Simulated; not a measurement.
**Formation energy of LaPtGe**

Method: r²SCAN, scalar-relativistic; no spin polarisation; PAW, 500 eV, 10×10×10 k-mesh, Gaussian smearing of 0.05 eV; PAW files: the program's generated set soft_2.

The chain of runs began from a structure of the Materials Project database, expanded in volume; all values here are this work's own. Such entries can be computed or ordered models and not known phases.

The structure is tetragonal, space group I4_1md (No. 109). Conventional cell: a = 4.292 Å, b = 4.292 Å, c = 15.029 Å, α = 90.00°, β = 90.00°, γ = 90.00°. Around Ge (site symmetry 2mm) lie 3 Pt at 2.49 to 2.50 Å. Around La (site symmetry 2mm) lie 6 Pt at 3.26 to 3.30 Å and 6 Ge at 3.26 to 3.34 Å. Around Pt (site symmetry 2mm) lie 3 Ge at 2.49 to 2.50 Å. (Neighbours are counted to 15 % beyond the shortest distance.)

The elements were computed in their standard states with the same datasets, cutoff and functional. Absolute energies hang on the potentials; compare differences alone.

Energy of the relaxed cell (6 atoms, smearing extrapolated to zero): -46215.978 eV. Elements, in eV/atom: Ge -4302.907, La -6264.678, Pt -12536.783.

Question: What is the formation energy?

Answer: [-46215.978 − (2 × -4302.907 + 2 × -6264.678 + 2 × -12536.783)] / 6 = -1.21 eV/atom, or -116 kJ per mole of atoms.

The value is for 0 K, without zero-point energy. A negative value shows stability against the elements alone, not against other compounds or structures.

No spin–orbit coupling, a notable omission for heavy elements.

The r2SCAN single point behind this (6 atoms in its input) took 3.2 min of wall time on 4 threads of AMD EPYC 7R43 (Zen 3), with a peak memory of 2.6 GiB. The command was `dft run input.yaml --threads 4 --pin off --max-ram 7168MiB --backend cpu --events-out ev --progress --plain --runs-dir out`. The host was shared with other jobs. The program was a development build.
